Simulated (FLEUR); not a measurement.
# MoRu (P-6m2) in FLEUR: a series of runs

Runs on MoRu. Level: SCAN. Tasks: band structure, equation of state.

All numbers are computed with FLEUR MaX-R8.1 (later development tree); they aren't measurements. Logs are shortened: lines on timing, memory, paths and dates and some standing lists are left out, and cuts for length are marked.

### Step 1. The structure

It takes space group P-6m2 (No. 187, hexagonal). Conventional cell: a = 2.777 Å, b = 2.777 Å, c = 4.464 Å, α = 90.00°, β = 90.00°, γ = 120.00°. Around Ru (site symmetry -6m2) lie 6 Mo at 2.75 Å and 6 Ru at 2.78 Å. Around Mo (site symmetry -6m2) lie 6 Ru at 2.75 Å and 6 Mo at 2.78 Å.

The cell comes from a database or a generator and needn't be the stable form of this composition.

### Step 2. Band structure, SCAN

The input, inp.xml:

```xml
<?xml version="1.0" encoding="UTF-8" standalone="no"?>
<fleurInput fleurInputVersion="0.39">
   <comment>
      MoRu                                                                                                
   </comment>
   <calculationSetup>
      <cutoffs Kmax="4.1" Gmax="12.7" GmaxXC="12.7" numbands="0"/>
      <scfLoop itmax="80" minDistance="0.0001" maxIterBroyd="30" imix="Anderson" alpha="0.05" precondParam="0.0" spinf="2.0" sdNocoIR="T"/>
      <coreElectrons ctail="F" frcor="F" kcrel="0" coretail_lmax="0"/>
      <xcFunctional name="LibXC" relativisticCorrections="F">
         <LibXCName exchange="mgga_x_scan" correlation="mgga_c_scan"/>
         <AuxGGA exchange="117" correlation="130"/>
      </xcFunctional>
      <magnetism jspins="1"/>
      <soc l_soc="F" theta="0.0" phi="0.0" spav="F"/>
      <expertModes spex="0" secvar="F"/>
      <geometryOptimization l_f="F" forcealpha="1.0" forcemix="BFGS" epsdisp="0.00001" epsforce="0.00001"/>
      <ldaU l_linMix="F" mixParam="0.05" spinf="1.0"/>
   </calculationSetup>
   <cell>
      <bzIntegration valenceElectrons="30.0" mode="hist" fermiSmearingEnergy="0.00183747">
         <kPointListSelection listName="default-1"/>
         <!-- k-points included here -->
         <xi:include xmlns:xi="http://www.w3.org/2001/XInclude" href="kpts.xml"> </xi:include>
      </bzIntegration>
      <!-- symmetry operations included here -->
[... 38 lines left out ...]
         <lo type="SCLO" l="0" n="4" eDeriv="0"/>
         <lo type="SCLO" l="1" n="4" eDeriv="0"/>
         <lo type="SCLO" l="1" n="4" eDeriv="1"/>
         <lo type="SCLO" l="2" n="4" eDeriv="2"/>
         <lo type="SCLO" l="3" n="4" eDeriv="2"/>
      </species>
   </atomSpecies>
   <atomGroups>
      <atomGroup species="Ruthenium (Ru)">
         <relPos label="                   1">1.000/3.000 -1.000/3.000 1.000/2.000</relPos>
         <force calculate="T" relaxXYZ="TTT"/>
      </atomGroup>
      <atomGroup species="Molybdenum (Mo)">
         <relPos label="                   2">-1.000/3.000 1.000/3.000 .0000000000</relPos>
         <force calculate="T" relaxXYZ="TTT"/>
      </atomGroup>
   </atomGroups>
   <output dos="F" band="F" slice="F">
      <checks vchk="F" cdinf="F"/>
      <bandDOS minEnergy="-.5*Htr" maxEnergy="0.5*Htr" sigma="0.015" storeEVData="T"/>
      <vacuumDOS vacdos="F" integ="F" star="F" nstars="0" locx1="0.0" locy1="0.0" locx2="0.0" locy2="0.0" nstm="0" tworkf="0.0"/>
      <unfoldingBand unfoldBand="F" supercellX="1" supercellY="1" supercellZ="1"/>
      <plotting iplot="0" polar="F">
         <plot TwoD="T" vec1="  1.0  0.0  0.0" vec2="  0.0  1.0  0.0" vec3="  0.0  0.0  1.0" zero="  0.0  0.0  0.0" file="plot"/>
      </plotting>
      <chargeDensitySlicing numkpt="0" minEigenval="0.0" maxEigenval="0.0" nnne="0" pallst="F"/>
      <specialOutput eonly="F"/>
      <moessbauerParams electricFieldGradient="T" isomerShift="T" coreHyperfine="T" valenceHyperfine="T"/>
      <magneticCircularDichroism mcd="F" energyLo="-10.0" energyUp="0.0"/>
   </output>
  <!-- We include the file relax.xml here to enable relaxations (see documentation) -->
  <xi:include xmlns:xi="http://www.w3.org/2001/XInclude" href="relax.xml"> <xi:fallback/> </xi:include>
</fleurInput>
```

The input, crystal.txt:

```
MoRu
&input cartesian=F /
2.7774147960  0.0000000000  0.0000000000
-1.3887073980  2.4053117702  0.0000000000
0.0000000000  0.0000000000  4.4637070000
1.8897261246
1.0 1.0 1.0

2
44 0.3333333333  0.6666666667  0.5000000000
42 0.6666666666  0.3333333334  0.0000000000

&kpt div1=11 div2=11 div3=6 gamma=T /
```

The input, inp.xml (bands):

```
<?xml version="1.0" encoding="UTF-8" standalone="no"?>
<fleurInput fleurInputVersion="0.39">
   <comment>
      MoRu                                                                                                
   </comment>
   <calculationSetup>
      <cutoffs Kmax="4.1" Gmax="12.7" GmaxXC="12.7" numbands="0"/>
      <scfLoop itmax="80" minDistance="0.0001" maxIterBroyd="30" imix="Anderson" alpha="0.05" precondParam="0.0" spinf="2.0" sdNocoIR="T"/>
      <coreElectrons ctail="F" frcor="F" kcrel="0" coretail_lmax="0"/>
      <xcFunctional name="LibXC" relativisticCorrections="F">
         <LibXCName exchange="mgga_x_scan" correlation="mgga_c_scan"/>
         <AuxGGA exchange="117" correlation="130"/>
      </xcFunctional>
      <magnetism jspins="1"/>
      <soc l_soc="F" theta="0.0" phi="0.0" spav="F"/>
      <expertModes spex="0" secvar="F"/>
      <geometryOptimization l_f="F" forcealpha="1.0" forcemix="BFGS" epsdisp="0.00001" epsforce="0.00001"/>
      <ldaU l_linMix="F" mixParam="0.05" spinf="1.0"/>
   </calculationSetup>
   <cell>
      <bzIntegration valenceElectrons="30.0" mode="hist" fermiSmearingEnergy="0.00183747">
         <kPointListSelection listName="path-1"/>
         <!-- k-points included here -->
         <xi:include xmlns:xi="http://www.w3.org/2001/XInclude" href="kpts.xml"> </xi:include>
      </bzIntegration>
      <!-- symmetry operations included here -->
      <xi:include xmlns:xi="http://www.w3.org/2001/XInclude" href="sym.xml"> </xi:include>
[... 37 lines left out ...]
         <lo type="SCLO" l="0" n="4" eDeriv="0"/>
         <lo type="SCLO" l="1" n="4" eDeriv="0"/>
         <lo type="SCLO" l="1" n="4" eDeriv="1"/>
         <lo type="SCLO" l="2" n="4" eDeriv="2"/>
         <lo type="SCLO" l="3" n="4" eDeriv="2"/>
      </species>
   </atomSpecies>
   <atomGroups>
      <atomGroup species="Ruthenium (Ru)">
         <relPos label="                   1">1.000/3.000 -1.000/3.000 1.000/2.000</relPos>
         <force calculate="T" relaxXYZ="TTT"/>
      </atomGroup>
      <atomGroup species="Molybdenum (Mo)">
         <relPos label="                   2">-1.000/3.000 1.000/3.000 .0000000000</relPos>
         <force calculate="T" relaxXYZ="TTT"/>
      </atomGroup>
   </atomGroups>
   <output dos="F" band="T" slice="F">
      <checks vchk="F" cdinf="F"/>
      <bandDOS minEnergy="-.5*Htr" maxEnergy="0.5*Htr" sigma="0.015" storeEVData="T"/>
      <vacuumDOS vacdos="F" integ="F" star="F" nstars="0" locx1="0.0" locy1="0.0" locx2="0.0" locy2="0.0" nstm="0" tworkf="0.0"/>
      <unfoldingBand unfoldBand="F" supercellX="1" supercellY="1" supercellZ="1"/>
      <plotting iplot="0" polar="F">
         <plot TwoD="T" vec1="  1.0  0.0  0.0" vec2="  0.0  1.0  0.0" vec3="  0.0  0.0  1.0" zero="  0.0  0.0  0.0" file="plot"/>
      </plotting>
      <chargeDensitySlicing numkpt="0" minEigenval="0.0" maxEigenval="0.0" nnne="0" pallst="F"/>
      <specialOutput eonly="F"/>
      <moessbauerParams electricFieldGradient="T" isomerShift="T" coreHyperfine="T" valenceHyperfine="T"/>
      <magneticCircularDichroism mcd="F" energyLo="-10.0" energyUp="0.0"/>
   </output>
  <!-- We include the file relax.xml here to enable relaxations (see documentation) -->
  <xi:include xmlns:xi="http://www.w3.org/2001/XInclude" href="relax.xml"> <xi:fallback/> </xi:include>
</fleurInput>
```

Potentials or basis: all-electron, FLAPW.

The run is started by

```
$ inpgen -f crystal.txt -profile fastHighL
$ # inp.xml edited to the form shown
$ fleur_MPI
$ fleur_MPI   # second run, on inp.xml (bands)
```

Output:

```text
Welcome to FLEUR        (www.flapw.de)
      MaX-Release 8.1          (www.max-centre.eu)
 func_ids         267         263         267         263
 MetaGGA potential functional detected - V_tau will be computed
 Auxiliary Potential for radial basis: exchange=         117  correlation=         130
The functional 'SCAN exchange of Sun, Ruzsinszky, and Perdew' is an exchange functional, it belongs to the 'MGGA' family and is defined in the reference(s):
[1] J. Sun, A. Ruzsinszky, and J. P. Perdew.,  Phys. Rev. Lett. 115, 036402 (2015)
The functional 'SCAN correlation of Sun, Ruzsinszky, and Perdew' is a correlation functional, it belongs to the 'MGGA' family and is defined in the reference(s):
[1] J. Sun, A. Ruzsinszky, and J. P. Perdew.,  Phys. Rev. Lett. 115, 036402 (2015)
 Using same functional for VXC and EXC

 ========== k-point set info ==========
 Selected k-point list: default-1
 k-point list type: mesh
 11 x 11 x 6
 Number of k points: 64

 ------------Calculation Setup---------------------------
 Number of MPI-tasks      :            1
 Number of PE/node        :            1
 Number of OMP-threads    :            1
 Most efficient MPI parallelization for:
           1           2           4           8          16          32          64
 Additional eigenvalue parallelization possible
 Number of basis functions:          318
 Approximate size of matrices (H+S) per k-point:         0.003 GB
 --------------------------------------------------------
The functional 'Hammer, Hansen, and Norskov' is an exchange functional, it belongs to the 'GGA' family and is defined in the reference(s):
[... 6 lines left out ...]
 Reset of history
 Reset of history
 Iteration:     1   Distance:      34.91638105 me/bohr^3
The functional 'Hammer, Hansen, and Norskov' is an exchange functional, it belongs to the 'GGA' family and is defined in the reference(s):
[1] B. Hammer, L. B. Hansen, and J. K. Nørskov.,  Phys. Rev. B 59, 7413 (1999)
The functional 'Perdew, Burke & Ernzerhof' is a correlation functional, it belongs to the 'GGA' family and is defined in the reference(s):
[1] J. P. Perdew, K. Burke, and M. Ernzerhof.,  Phys. Rev. Lett. 77, 3865 (1996)
[2] J. P. Perdew, K. Burke, and M. Ernzerhof.,  Phys. Rev. Lett. 78, 1396 (1997)
 Using same functional for VXC and EXC
 Iteration:     2   Distance:      32.68041891 me/bohr^3
The functional 'Hammer, Hansen, and Norskov' is an exchange functional, it belongs to the 'GGA' family and is defined in the reference(s):
[1] B. Hammer, L. B. Hansen, and J. K. Nørskov.,  Phys. Rev. B 59, 7413 (1999)
The functional 'Perdew, Burke & Ernzerhof' is a correlation functional, it belongs to the 'GGA' family and is defined in the reference(s):
[1] J. P. Perdew, K. Burke, and M. Ernzerhof.,  Phys. Rev. Lett. 77, 3865 (1996)
[2] J. P. Perdew, K. Burke, and M. Ernzerhof.,  Phys. Rev. Lett. 78, 1396 (1997)
 Using same functional for VXC and EXC
 Iteration:     3   Distance:      30.85388017 me/bohr^3
The functional 'Hammer, Hansen, and Norskov' is an exchange functional, it belongs to the 'GGA' family and is defined in the reference(s):
[1] B. Hammer, L. B. Hansen, and J. K. Nørskov.,  Phys. Rev. B 59, 7413 (1999)
The functional 'Perdew, Burke & Ernzerhof' is a correlation functional, it belongs to the 'GGA' family and is defined in the reference(s):
[1] J. P. Perdew, K. Burke, and M. Ernzerhof.,  Phys. Rev. Lett. 77, 3865 (1996)
[2] J. P. Perdew, K. Burke, and M. Ernzerhof.,  Phys. Rev. Lett. 78, 1396 (1997)
 Using same functional for VXC and EXC
 Iteration:     4   Distance:      11.25708758 me/bohr^3
The functional 'Hammer, Hansen, and Norskov' is an exchange functional, it belongs to the 'GGA' family and is defined in the reference(s):
[1] B. Hammer, L. B. Hansen, and J. K. Nørskov.,  Phys. Rev. B 59, 7413 (1999)
The functional 'Perdew, Burke & Ernzerhof' is a correlation functional, it belongs to the 'GGA' family and is defined in the reference(s):
[1] J. P. Perdew, K. Burke, and M. Ernzerhof.,  Phys. Rev. Lett. 77, 3865 (1996)
[2] J. P. Perdew, K. Burke, and M. Ernzerhof.,  Phys. Rev. Lett. 78, 1396 (1997)
 Using same functional for VXC and EXC
 Iteration:     5   Distance:       9.33085898 me/bohr^3
The functional 'Hammer, Hansen, and Norskov' is an exchange functional, it belongs to the 'GGA' family and is defined in the reference(s):
[1] B. Hammer, L. B. Hansen, and J. K. Nørskov.,  Phys. Rev. B 59, 7413 (1999)
The functional 'Perdew, Burke & Ernzerhof' is a correlation functional, it belongs to the 'GGA' family and is defined in the reference(s):
[1] J. P. Perdew, K. Burke, and M. Ernzerhof.,  Phys. Rev. Lett. 77, 3865 (1996)
[2] J. P. Perdew, K. Burke, and M. Ernzerhof.,  Phys. Rev. Lett. 78, 1396 (1997)
 Using same functional for VXC and EXC
 Iteration:     6   Distance:      10.00444877 me/bohr^3
The functional 'Hammer, Hansen, and Norskov' is an exchange functional, it belongs to the 'GGA' family and is defined in the reference(s):
[1] B. Hammer, L. B. Hansen, and J. K. Nørskov.,  Phys. Rev. B 59, 7413 (1999)
The functional 'Perdew, Burke & Ernzerhof' is a correlation functional, it belongs to the 'GGA' family and is defined in the reference(s):
[1] J. P. Perdew, K. Burke, and M. Ernzerhof.,  Phys. Rev. Lett. 77, 3865 (1996)
[2] J. P. Perdew, K. Burke, and M. Ernzerhof.,  Phys. Rev. Lett. 78, 1396 (1997)
 Using same functional for VXC and EXC
[... 54 lines left out ...]
[2] J. P. Perdew, K. Burke, and M. Ernzerhof.,  Phys. Rev. Lett. 78, 1396 (1997)
 Using same functional for VXC and EXC
 Iteration:    15   Distance:       0.00155438 me/bohr^3
The functional 'Hammer, Hansen, and Norskov' is an exchange functional, it belongs to the 'GGA' family and is defined in the reference(s):
[1] B. Hammer, L. B. Hansen, and J. K. Nørskov.,  Phys. Rev. B 59, 7413 (1999)
The functional 'Perdew, Burke & Ernzerhof' is a correlation functional, it belongs to the 'GGA' family and is defined in the reference(s):
[1] J. P. Perdew, K. Burke, and M. Ernzerhof.,  Phys. Rev. Lett. 77, 3865 (1996)
[2] J. P. Perdew, K. Burke, and M. Ernzerhof.,  Phys. Rev. Lett. 78, 1396 (1997)
 Using same functional for VXC and EXC
 Iteration:    16   Distance:       0.00080407 me/bohr^3
The functional 'Hammer, Hansen, and Norskov' is an exchange functional, it belongs to the 'GGA' family and is defined in the reference(s):
[1] B. Hammer, L. B. Hansen, and J. K. Nørskov.,  Phys. Rev. B 59, 7413 (1999)
The functional 'Perdew, Burke & Ernzerhof' is a correlation functional, it belongs to the 'GGA' family and is defined in the reference(s):
[1] J. P. Perdew, K. Burke, and M. Ernzerhof.,  Phys. Rev. Lett. 77, 3865 (1996)
[2] J. P. Perdew, K. Burke, and M. Ernzerhof.,  Phys. Rev. Lett. 78, 1396 (1997)
 Using same functional for VXC and EXC
 Iteration:    17   Distance:       0.00036458 me/bohr^3
The functional 'Hammer, Hansen, and Norskov' is an exchange functional, it belongs to the 'GGA' family and is defined in the reference(s):
[1] B. Hammer, L. B. Hansen, and J. K. Nørskov.,  Phys. Rev. B 59, 7413 (1999)
The functional 'Perdew, Burke & Ernzerhof' is a correlation functional, it belongs to the 'GGA' family and is defined in the reference(s):
[1] J. P. Perdew, K. Burke, and M. Ernzerhof.,  Phys. Rev. Lett. 77, 3865 (1996)
[2] J. P. Perdew, K. Burke, and M. Ernzerhof.,  Phys. Rev. Lett. 78, 1396 (1997)
 Using same functional for VXC and EXC
 Iteration:    18   Distance:       0.00010491 me/bohr^3
The functional 'Hammer, Hansen, and Norskov' is an exchange functional, it belongs to the 'GGA' family and is defined in the reference(s):
[1] B. Hammer, L. B. Hansen, and J. K. Nørskov.,  Phys. Rev. B 59, 7413 (1999)
The functional 'Perdew, Burke & Ernzerhof' is a correlation functional, it belongs to the 'GGA' family and is defined in the reference(s):
[1] J. P. Perdew, K. Burke, and M. Ernzerhof.,  Phys. Rev. Lett. 77, 3865 (1996)
[2] J. P. Perdew, K. Burke, and M. Ernzerhof.,  Phys. Rev. Lett. 78, 1396 (1997)
 Using same functional for VXC and EXC
 Iteration:    19   Distance:       0.00005793 me/bohr^3

 ********************************************************************
 Run finished successfully
 Stop message:
   all done
 ********************************************************************
```

Run time: 60 s. Hardware: 1 thread of Intel Xeon 6975P-C (Granite Rapids), shared host; peak memory 0.1 GiB.

What came out:

* Free energy: -233540.8246 eV
* Band gap along the path: none (metal or under the smearing width)
* Valence electrons inside the program's atomic spheres: Ru 14.42; Mo 11.97 (radii Ru 2.41, Mo 2.41 bohr)

Levels at the corners of the path, in eV from the Fermi level:
| point | band 11 | band 12 | band 13 | band 14 | band 15 | band 16 | band 17 | band 18 | band 19 | band 20 |
| --- | --- | --- | --- | --- | --- | --- | --- | --- | --- | --- |
| Γ | -1.80 | -1.80 | -1.38 | -0.33 | -0.33 | -0.28 | -0.28 | 1.48 | 3.20 | 3.20 |
| M | -4.65 | -1.88 | -1.10 | -1.07 | -0.37 | 1.94 | 3.69 | 4.76 | 5.15 | 7.45 |
| K | -3.32 | -2.95 | -2.29 | -1.34 | 0.12 | 2.19 | 2.73 | 2.87 | 7.88 | 8.04 |
| Γ | -1.80 | -1.80 | -1.38 | -0.33 | -0.33 | -0.28 | -0.28 | 1.48 | 3.20 | 3.20 |
| A | -2.29 | -1.99 | -1.99 | -1.45 | -1.31 | -1.31 | 1.39 | 1.39 | 3.01 | 3.01 |
| L | -3.79 | -3.46 | -0.60 | 0.89 | 1.17 | 1.94 | 2.09 | 3.97 | 4.77 | 4.83 |
| H | -3.29 | -3.27 | -2.30 | -1.25 | 0.03 | 0.17 | 2.36 | 3.29 | 8.53 | 10.19 |
| A | -2.29 | -1.99 | -1.99 | -1.45 | -1.31 | -1.31 | 1.39 | 1.39 | 3.01 | 3.01 |
| L | -3.79 | -3.46 | -0.60 | 0.89 | 1.17 | 1.94 | 2.09 | 3.97 | 4.77 | 4.83 |
| M | -4.65 | -1.88 | -1.10 | -1.07 | -0.37 | 1.94 | 3.69 | 4.76 | 5.15 | 7.45 |
| K | -3.32 | -2.95 | -2.29 | -1.34 | 0.12 | 2.19 | 2.73 | 2.87 | 7.88 | 8.04 |
| H | -3.29 | -3.27 | -2.30 | -1.25 | 0.03 | 0.17 | 2.36 | 3.29 | 8.53 | 10.19 |

Core levels (eV from the Fermi level):
| atom | levels |
| --- | --- |
| 1 Ru | 1s1/2 -21923.8, 2s1/2 -3148.4, 2p1/2 -2908.4, 2p3/2 -2777.5, 3s1/2 -551.4, 3p1/2 -458.4, 3p3/2 -436.2, 3d3/2 -271.7, 3d5/2 -267.4 |
| 2 Mo | 1s1/2 -19811.0, 2s1/2 -2794.6, 2p1/2 -2570.2, 2p3/2 -2463.6, 3s1/2 -472.9, 3p1/2 -387.6, 3p3/2 -370.0, 3d3/2 -219.4, 3d5/2 -216.0 |

Caveat: the meta-GGA is that of a development version, with a GGA for the radial functions and cores and without core tails.

[end of part 1 of 2]
